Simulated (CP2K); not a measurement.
**CuO (Tenorite): band structure with LDA**

CuO (Tenorite):

```
CELL_PARAMETERS angstrom
2.90398 0.00000 0.00000
0.88211 2.76677 0.00000
-0.69480 -0.50774 5.05944
ATOMIC_POSITIONS crystal
Cu 0.49680 0.00320 0.50000
Cu 0.00320 0.49680 0.00000
O 0.40560 0.57140 0.75370
O 0.57140 0.40560 0.25370
```

- Program: CP2K 2026.2
- Task: band structure
- Functional: LDA
- Potentials or basis: GTH_POTENTIALS Cu GTH-PADE-q11, O GTH-PADE-q6; TZVP-MOLOPT-PBE-GTH basis
- Density cutoff: 8163 eV
- k mesh: 10 × 10 × 5
- Occupations: fermi-dirac, width 0.05 eV
- Spin: no spin polarisation
- SCF solver: diagonalisation with k points
- Quickstep method: GPW
- EPS_DEFAULT: 1.0E-10
- EPS_SCF: 1.0E-6
- MAX_SCF: 100
- SCF_GUESS: ATOMIC
- k points reduced by the point group: yes
- Mesh centred on Gamma: yes
- CHOLESKY: OFF
- EPS_EIGVAL: 1.0E-7
- MIXING METHOD: BROYDEN_MIXING
- MIXING ALPHA: 0.4
- NBUFFER: 8
- NGRIDS: 4
- Basis sets: Cu TZVP-MOLOPT-PBE-GTH-q11, O TZVP-MOLOPT-PBE-GTH-q6
- Potentials: Cu GTH-PADE-q11 of GTH_POTENTIALS, O GTH-PADE-q6 of GTH_POTENTIALS
- ADDED_MOS: [20]
- Points a segment of the path (NPOINTS): 10
- Bands added on the path: 6
- MPI ranks: 4
- REL_CUTOFF (Ry): 60 Ry
- MIXING BETA (1/bohr): 1.5 1/bohr
- CUTOFF of the grids: 600 Ry

```yaml
Pressure: -6.1 GPa
Largest_force: 0.773 eV/Å
Band_gap_on_the_k_mesh: none (metal or under the smearing width)
Mulliken_charges: Cu +0.87; O -0.87 e
Hirshfeld_charges: Cu +0.29; O -0.29 e
```

Forces in eV/Å, atoms in the order of the input:
```
Cu  -0.307 -0.639  0.242
Cu  -0.702 -0.098  0.242
O    0.733  0.057 -0.240
O    0.282  0.676 -0.244
```

Stress tensor (GPa, compression positive):
```
-5.62 -1.44 -0.70
-1.44 -4.70 -0.51
-0.70 -0.51 -7.87
```

Levels at the corners of the path, in eV from the Fermi level:
```tsv
point	band 15	band 16	band 17	band 18	band 19	band 20
Γ	-2.17	-1.74	0.24	0.95	1.68	6.00
Y	-1.72	-1.17	-0.58	1.10	3.32	6.91
F	-1.32	-1.28	-0.64	0.19	4.22	6.11
L	-1.23	-1.23	-0.43	-0.43	5.20	5.20
I	-1.43	-1.43	-0.30	-0.30	5.83	5.83
I1	-1.43	-1.43	-0.30	-0.30	5.83	5.83
Z	-1.47	-1.47	0.25	0.25	3.90	3.90
F1	-1.32	-1.28	-0.64	0.19	4.22	6.11
Y	-1.72	-1.17	-0.58	1.10	3.32	6.91
X1	-1.43	-1.32	-1.22	0.91	4.85	7.14
X	-1.43	-1.32	-1.22	0.91	4.85	7.14
Γ	-2.17	-1.74	0.24	0.95	1.68	6.00
N	-1.49	-1.35	-0.04	0.30	4.81	6.23
M	-1.71	-1.60	-0.07	0.77	5.09	6.43
Γ	-2.17	-1.74	0.24	0.95	1.68	6.00
```

It took 74 s on 4 MPI ranks on Arm Neoverse V2 (shared host).

Caveat: Mulliken charges move with the basis; the basis of atomic orbitals isn't converged, which shifts pressures, moduli and gaps; the run has no spin polarisation; semilocal functionals often make such compounds metallic where correlation or magnetic order opens a gap, which also shifts bond lengths. With open d or f shells a metallic result of LDA can be an artefact of self-interaction; +U or a hybrid may open a gap.
